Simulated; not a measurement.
Calculated coordination and 33S quadrupole coupling for Hg3AsS4Cl

Cell: a measured structure from the Crystallography Open Database (COD), taken as it stands.

Space group P6_3mc (No. 186); a = 7.4310, c = 9.0030 Å, γ = 120.00°.

```csv
site,Wyckoff,site symmetry,x,y,z
Hg,6c,.m.,0.4959,0.9918,0.2473
As,2a,3m.,0.0000,0.0000,0.2246
S9,6c,.m.,0.2972,0.1486,0.3614
S15,2b,3m.,0.3333,0.6667,0.1086
Cl,2b,3m.,0.6667,0.3333,0.0280
```

One atom of each set is listed.

Method: Kohn–Sham DFT, PBE, plane waves and PAW, scalar-relativistic, 420 eV cutoff, Γ-centred 5×5×3 k-points, Fermi–Dirac smearing 0.02 eV.

Q(33S) = -69.40 mb.

Problem. Rank these S sites by |C_Q|, smallest first.
A. S9: 1 As at 2.27 Å, 2 Hg at 2.51 Å
B. S15: 3 Hg at 2.44 Å

Solution. B (7.28 MHz, η = 0.00), A (16.0 MHz, η = 0.73).

An axis of threefold or higher order runs through S15, so V_zz lies along it and η is zero. At S9 V_zz points along its shortest bond, to As (within 11°). Like point charges on the first shell alone (each adding as 1/d³) would give the same order.

The largest force is 0.5 eV/Å, so the atoms aren't at the calculated equilibrium and relaxing them would move these values. Without spin–orbit coupling the gradients at and beside Hg can be off by some per cent, at some sites by more.

Run time: the run behind this (18 atoms in its input) took 56 s (wall time) on one thread of AMD EPYC 7R13 (Zen 3). The command was `dft run input.yaml --threads 1 --pin off --max-ram 3072MiB --backend cpu --events-out ev --progress --plain --runs-dir out`. The host was shared with other jobs. The program was a development build.
